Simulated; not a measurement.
**Zone-centre phonons of AlGaN₂ at 35 GPa: input and output**

All numbers below come from DFT LDA, scalar-relativistic, plane waves, PAW.

Launched with:
```bash
dft run input.yaml --threads 1 --pin off --max-ram 3072MiB --backend cpu --events-out ev --progress --plain --runs-dir out
```

Input (bare energies are in eV):
```yaml
crystal:
  lattice:
    - [2.9899688556, 0.0, 0.0]
    - [-1.4949844278, 2.5893889855, 0.0]
    - [0.0, 0.0, 4.8300781799]
  atoms:
    - { symbol: Al, position: [0.0, 0.0, 1.0004067117] }
    - { symbol: Ga, position: [0.6666666667, 0.3333333333, 0.4968610157] }
    - { symbol: "N", position: [0.6666666667, 0.3333333333, 0.1118999966] }
    - { symbol: "N", position: [0.0, 0.0, 0.6272322859] }
basis:
  ecutwfc: 420
kpoints:
  mp_grid: { grid: [12, 12, 6] }
hamiltonian:
  xc: lda
scf:
  occupations: { method: fixed }
output:
  eigenvalues: true
phonons:
  method: dfpt
  dielectric: true
  rigid_motions: translations
  eigenvectors: true
```

Results section of the output:
```
--- Phonons (Γ-DFPT): 8 representative perturbations + reference, on 242 of 864 k-points (Σ response iterations 27) ---
  k mesh reduced under 2 symmetry operations, with k and −k counted as one. Each operation leaves every solved perturbation unchanged. A smaller set is not considered because the run solves the response ...
  ASR residual: 1.502e-4 → 0.000e0 eV/Å²; symmetrization residual: 6.192e-6 eV/Å²
  ASR residual per site (eV/Å²): 1.15e-4 1.22e-4 1.50e-4 8.37e-5
  Γ frequencies (cm⁻¹): 0.00 0.00 0.00 171.65 171.65 482.71 698.44 698.44 713.34 794.04 794.04 843.57
  ε∞ (high-frequency dielectric tensor):
        4.676712     0.000000     0.000000
       -0.000000     4.676712     0.000000
        0.000000     0.000000     4.847159
  ε⁰ (static dielectric tensor: ions relaxed, cell fixed):
        7.630084    -0.000000     0.000000
       -0.000000     7.630084     0.000000
        0.000000     0.000000     8.525534
  ε⁰ − ε∞ (ionic part):
        2.953372    -0.000000     0.000000
       -0.000000     2.953372     0.000000
        0.000000     0.000000     3.678375
  softest optical mode at Γ: 171.65 cm⁻¹; the repairs (sum rule, projections) moved no ω² at Γ by more than (2.09 cm⁻¹)²
  Born effective charges Z* (e; rows j = field, columns β = displacement):
    site 0:
         2.50062    0.00000    0.00000
         0.00000    2.50062   -0.00000
         0.00000    0.00000    2.81725
    site 1:
         2.53109    0.00000    0.00000
         0.00000    2.53109    0.00000
         0.00000    0.00000    2.50385
    site 2:
        -2.43865   -0.00000   -0.00000
        -0.00000   -2.43865   -0.00000
        -0.00000   -0.00000   -2.70245
    site 3:
        -2.59306    0.00000   -0.00000
         0.00000   -2.59306   -0.00000
        -0.00000   -0.00000   -2.61865
  Z* charge neutrality: 2.273e-3 e pre-enforcement
  solved inside a basis spanned on kpoints, on 12×12×6 k-points, its susceptibility summed on 16×16×8: ε∞ is read to err by 1.3e-2, Z* by 1.5e-2 e (field_mesh: kpoints solves on kpoints); Z* is corrected for ...
  optical modes at Γ without the LO–TO term, one row a degenerate level:
      ω (cm⁻¹) modes IR ((D/Å)²/amu)
        171.65      2             0.0046
        482.71      1             1.0643
        698.44      2            29.1612
        713.34      1            28.9193
        794.04      2            27.5079
        843.57      1             2.2010
  optical modes at Γ + LO–TO along q̂ = [1.0000, 0.0000, 0.0000]:
      ω (cm⁻¹) modes IR ((D/Å)²/amu)
        171.65      1             0.0023
        171.70      1             0.0008
        482.71      1             1.0643
        698.44      1            14.5806
        713.34      1            28.9193
        739.56      1             1.0949
        794.04      1            13.7539
        843.57      1             2.2010
        957.57      1            27.2411
  optical modes at Γ + LO–TO along q̂ = [0.0000, 1.0000, 0.0000]:
      ω (cm⁻¹) modes IR ((D/Å)²/amu)
        171.65      1             0.0023
        171.70      1             0.0008
        482.71      1             1.0643
        698.44      1            14.5806
        713.34      1            28.9193
        739.56      1             1.0949
        794.04      1            13.7539
        843.57      1             2.2010
        957.57      1            27.2411
  optical modes at Γ + LO–TO along q̂ = [0.0000, 0.0000, 1.0000]:
      ω (cm⁻¹) modes IR ((D/Å)²/amu)
        171.65      2             0.0046
        488.29      1             0.1967
        698.44      2            29.1612
        794.04      2            27.5079
        827.47      1             1.8141
        953.44      1            30.1738
```

Time: 2.5 min on 1 thread of Intel(R) Xeon(R) 6975P-C (Granite Rapids) (shared host), peak memory 1.3 GiB.

Other phases may be more stable at this pressure.